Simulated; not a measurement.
Sn2Pt: single point with PBEsol0

The system is Sn2Pt.

```
Pt Sn
1.0
     0.00000    3.21250    3.21250
     3.21250    0.00000    3.21250
     3.21250    3.21250    0.00000
Pt Sn
1 2
Direct
  0.00000 0.00000 0.00000
  0.75000 0.75000 0.75000
  0.25000 0.25000 0.25000
```

| Quantity | Value |
| --- | --- |
| Program | unnamed code |
| Task | single point |
| Functional | PBEsol0 |
| Potentials or basis | built-in PAW |
| Cutoff | 420 eV (not typed: the program's choice for these potentials) |
| k mesh | 4 × 4 × 4 |
| Occupations | fermi-dirac, width 0.05 eV |
| Spin | no spin polarisation |

```yaml
Pressure: -0.9 GPa
Band_gap_on_the_k_mesh: none (metal or under the smearing width)
```

Levels at points of the mesh, in eV from the Fermi level:
```
             k point  band 20  band 21  band 22  band 23  band 24  band 25  band 26  band 27
  (0.00, 0.00, 0.00)    -5.56    -3.87     2.53     2.53     2.53     2.79     2.79     2.79
 (0.00, 0.00, -0.50)    -5.47    -5.47    -1.60    -1.60     0.89     1.14     2.94     2.94
(0.00, -0.50, -0.50)    -5.45    -5.30    -4.73    -4.73    -1.33     2.24     7.86     7.86
```

It took 35 s on 2 threads of Intel(R) Xeon(R) Platinum 8259CL CPU @ 2.50GHz (Skylake/Cascade Lake), with other jobs on the host, peak memory 0.96 GiB.

Caveat: the k mesh is coarse (spacing up to 0.42 Å⁻¹), so the values aren't converged, least of all with exact exchange; the PAW data sets come from PBE, with cores solved anew for the run's functional, which leaves a small shift of forces and pressure; the thresholds are loose for stress. Spin-orbit coupling is left out, which matters for the levels of Pt.
